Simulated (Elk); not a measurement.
## Bonding profile in KBr

```
K Br
1.0
     4.04350    0.00000    0.00000
     0.00000    4.04350    0.00000
     0.00000    0.00000    4.04350
K Br
1 1
Direct
  0.00000 0.00000 0.00000
  0.50000 0.50000 0.50000
```

Atom numbers follow the list: K1, Br2.

Structure from Materials Project entry mp-570891 (possibly hypothetical), not relaxed further.

These are results of DFT, PBE, all-electron APW+lo, Dirac cores, scalar-relativistic bands in Elk 11.2.3 with local patches, not measurements.

The runs use a Γ-centred 7×7×7 k mesh, Fermi–Dirac smearing of 0.0272 eV, R·Kmax = 8 on the mean sphere radius, lmax = 10, no spin polarisation; local orbitals for empty d or f shells were added to the species files; no run of a second program bears this one out, and levels, gaps and moments can depend on Elk's basis and start.

The line runs from the nucleus of Br2 to its nearest neighbour, K1 or a periodic image of it, 3.502 Å away.

Sphere radii: K 2.40, Br 2.40 bohr.

The ELF can kink where the line crosses a sphere's surface.

**Question.** What are the place and value of the density minimum between the two nuclei?

**Answer.** 0.051 e/Å³, about 1.90 Å from Br2, where the ELF is 0.03.

The profile (rows next to the minimum left out):

```tsv
x (Å)	density (e/Å³)	ELF
0.119	356	0.40
0.237	93.6	0.73
0.356	26.3	0.69
0.475	6.62	0.31
0.594	2.52	0.19
0.712	1.5	0.39
0.831	1.04	0.67
0.950	0.73	0.79
1.068	0.501	0.82
1.187	0.339	0.81
1.306	0.229	0.77
1.424	0.155	0.68
2.374	0.217	0.48
2.493	0.403	0.71
2.611	0.749	0.82
2.730	1.36	0.87
2.849	2.31	0.88
2.968	3.5	0.76
3.086	4.71	0.21
3.205	12.8	0.24
3.324	98.7	0.86
```

The Elk run behind this (2 atoms in its input) needed 22 s on one thread of Intel Xeon Platinum 8488C (Sapphire Rapids). Launch command: `OMP_NUM_THREADS=1 elk`. The host was shared with other jobs.
